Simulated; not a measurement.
CuSe: Electrostatic potentials at the Se nuclei

Cell: a Materials Project structure (computed, not necessarily an observed phase), atoms as given.

Space group P6_3/mmc (No. 194); a = 4.0208, c = 17.4846 Å, γ = 120.00°.

| site | Wyckoff | site symmetry | x | y | z |
| --- | --- | --- | --- | --- | --- |
| Cu1 | 2d | -6m2 | 0.6667 | 0.3333 | 0.2500 |
| Cu3 | 4f | 3m. | 0.6667 | 0.3333 | 0.6077 |
| Se7 | 2c | -6m2 | 0.6667 | 0.3333 | 0.7500 |
| Se9 | 4e | 3m. | 0.0000 | 0.0000 | 0.5695 |

One atom of each set is listed.

Method: Kohn–Sham DFT, PBE, plane waves and PAW, scalar-relativistic, collinear spin, 420 eV cutoff, Γ-centred 10×10×2 k-points, Fermi–Dirac smearing 0.05 eV. Start moments as typed (μB): 1 on each Cu, none on the rest.

The potential at a nucleus is that of all electrons and the other nuclei. A higher potential binds the core electrons more strongly, so differences between sites of one element are the initial-state part of core-level shifts.

Q: Rank the Se sites by the potential at the nucleus, lowest first, and give each against the lowest.
A. Se9: 3 Cu at 2.42 Å, 1 Se at 2.43 Å
B. Se7: 5 Cu at 2.32–2.49 Å

A: B (0.00 V), A (0.47 V).

The start moments die out, and the run ends without spin.

The run behind this (12 atoms in its input) took 71 s on 4 threads of Arm Neoverse V1. The command was `dft run input.yaml --threads 4 --pin off --max-ram 8192MiB --backend cpu --events-out ev --progress --plain --runs-dir out`. The host was shared, so the time is rough. The program was a development build.
